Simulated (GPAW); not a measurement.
TaRu in GPAW: convergence with convergence criteria

Input of the first run (convergence criteria density=0.001 energy=0.01 eigenstates=0.0001); the others differ in this setting and in those tied to it:

Contents of run.py:

```python
from ase.dft.bandgap import bandgap
from ase.io import read, write
from ase.units import GPa
from gpaw import GPAW, PW

atoms = read('POSCAR')

calc = GPAW(mode=PW(600),
            xc='LDA',
            kpts={'size': (7, 7, 6), 'gamma': True},
            occupations={'name': 'fermi-dirac', 'width': 0.05},
            nbands=28,
            convergence={'density': 0.001, 'energy': 0.01, 'eigenstates': 0.0001},
            maxiter=100,
            txt='gpaw.txt')
atoms.calc = calc
energy = atoms.get_potential_energy()
forces = atoms.get_forces()
stress = atoms.get_stress()
calc.write('gs.gpw')
write('result.traj', atoms)
print(f'Energy: {energy:.6f} eV')
print('Forces (eV/A):')
print(forces.round(4))
print('Stress (GPa):', (stress / GPa).round(3))
print('Fermi level:', round(calc.get_fermi_level(), 4), 'eV')
print(f'Gap: {bandgap(calc)[0]:.4f} eV, direct: {bandgap(calc, direct=True)[0]:.4f} eV')
```

The input POSCAR:

```
TaRu
1.0
    3.0530000000      0.0000000000      0.0000000000
    0.0000000000      3.0530000000      0.0000000000
    0.0000000000      0.0000000000      3.3890000000
Ta Ru
1 1
Direct
    0.5000000000      0.5000000000      0.5000000000
    0.0000000000      0.0000000000      0.0000000000
```

Potentials or basis: the program's PAW data sets (release 1.2.1) made for this functional, pw.

Run with:

```sh
$ OMP_NUM_THREADS=1 python run.py
```

Hardware: 1 thread of Arm Neoverse V1, on a shared host.

| convergence criteria | energy less the tightest run, at zero smearing (meV/atom) | pressure (GPa) | SCF cycles | CPU time (s) | peak memory (GiB) |
| --- | --- | --- | --- | --- | --- |
| density=0.001 energy=0.01 eigenstates=0.0001 | 0.00 | -11.68 | 7 | 18 | 0.16 |
| default | 0.00 | -11.61 | 8 | 20 | 0.16 |
| density=1e-05 energy=1e-05 | 0.00 | -11.58 | 10 | 22 | 0.16 |
| density=1e-05 forces=0.0001 | 0.00 | -11.58 | 11 | 24 | 0.16 |
| density=1e-06 energy=1e-06 eigenstates=1e-10 | 0.00 | -11.58 | 11 | 25 | 0.16 |

Against the tightest run, the energy stays within 1 meV/atom from density=0.001 energy=0.01 eigenstates=0.0001 on; the pressure stays within 0.1 GPa from density=0.001 energy=0.01 eigenstates=0.0001 on. The tightest run that finished is the yardstick and may itself not be fully converged.

Spin-orbit coupling is left out, which matters for the levels of Ta.
